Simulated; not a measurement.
## ZnCdS₂ under strains and displacements

Theory: DFT PBEsol, scalar-relativistic, plane waves, PAW.

Settings: cutoff 420 eV, Γ-centred mesh 9×9×4 on the computed 4-atom cell, Gaussian smearing of 0.02 eV; no spin polarisation.

Reference cell:

```yaml
crystal:
  lattice:
    - [4.01080, 0.00000, 0.00000]
    - [-2.00540, 3.47346, 0.00000]
    - [0.00000, 0.00000, 6.63060]
  atoms:
    - { symbol: Zn, position: [0.00000, 0.00000, 0.99976] }
    - { symbol: Cd, position: [0.33333, 0.66667, 0.50562] }
    - { symbol: S, position: [0.33333, 0.66667, 0.89201] }
    - { symbol: S, position: [0.00000, 0.00000, 0.35460] }
```

Each variant moves atoms of this cell by the vectors given, if any (Å), and then applies a symmetric strain (tensor components, Cartesian axes). The reference cell isn't relaxed at this level. Energies are per atom at zero smearing, counted from the lowest variant. Pressure is positive in compression.

1. strain (xx yy zz yz xz xy, %) 3.97 3.97 -5.03 0.00 0.00 0.00; moves: Zn1 (0.000, 0.000, 0.003); Cd2 (0.000, 0.000, -0.019); S3 (0.000, 0.000, -0.203); S4 (0.000, 0.000, 0.220)
2. strain (xx yy zz yz xz xy, %) -1.26 -1.22 -0.49 0.14 -0.07 -0.07; moves: Zn1 (-0.023, 0.064, -0.027); Cd2 (0.083, 0.010, -0.055); S3 (0.049, -0.081, 0.055); S4 (-0.109, 0.007, 0.027)
3. strain (xx yy zz yz xz xy, %) -1.15 -1.15 -2.65 0.00 0.00 0.00; moves: Zn1 (0.000, 0.000, -0.049); Cd2 (0.000, 0.000, 0.117); S3 (0.000, 0.000, 0.070); S4 (0.000, 0.000, -0.138)
4. strain (xx yy zz yz xz xy, %) 3.95 3.95 5.45 0.00 0.00 0.00; moves: Zn1 (0.000, 0.000, 0.040); Cd2 (0.000, 0.000, -0.043); S3 (0.000, 0.000, -0.006); S4 (0.000, 0.000, 0.009)
5. strain (xx yy zz yz xz xy, %) -0.73 -1.05 -6.89 0.48 -0.83 -0.27; moves: Zn1 (0.044, -0.025, 0.028); Cd2 (-0.083, 0.048, -0.080); S3 (-0.061, 0.035, 0.000); S4 (0.100, -0.058, 0.052)
6. strain (xx yy zz yz xz xy, %) 0.46 -0.08 -0.87 1.16 2.00 0.48; moves: Zn1 (-0.058, -0.034, -0.078); Cd2 (-0.080, -0.046, -0.096); S3 (-0.003, -0.002, 0.187); S4 (0.141, 0.082, -0.013)
7. strain (xx yy zz yz xz xy, %) 4.80 4.80 -4.20 0.00 0.00 0.00; moves: Zn1 (0.000, 0.000, -0.021); Cd2 (0.000, 0.000, 0.063); S3 (0.000, 0.000, -0.227); S4 (0.000, 0.000, 0.185)

Order the variants by energy, lowest first.

3 (0.0 meV/atom), 2 (11.6 meV/atom), 6 (42.9 meV/atom), 5 (46.0 meV/atom), 4 (87.1 meV/atom), 1 (124.3 meV/atom), 7 (199.9 meV/atom).

Order them by pressure, highest first.

5 (4.86 GPa), 2 (-0.14 GPa), 3 (-0.42 GPa), 7 (-1.61 GPa), 1 (-1.68 GPa), 6 (-1.87 GPa), 4 (-8.23 GPa).

Run times: 7 timed runs behind this (PBEsol single point; inputs of 4 atoms) took 9.2 to 44 s of wall time each (median 15 s), on one thread (processor not recorded). Launch command: `dft run input.yaml --threads 1 --pin off --max-ram 1331MiB --backend cpu --events-out ev --progress --plain --runs-dir out`. The program was a development build.
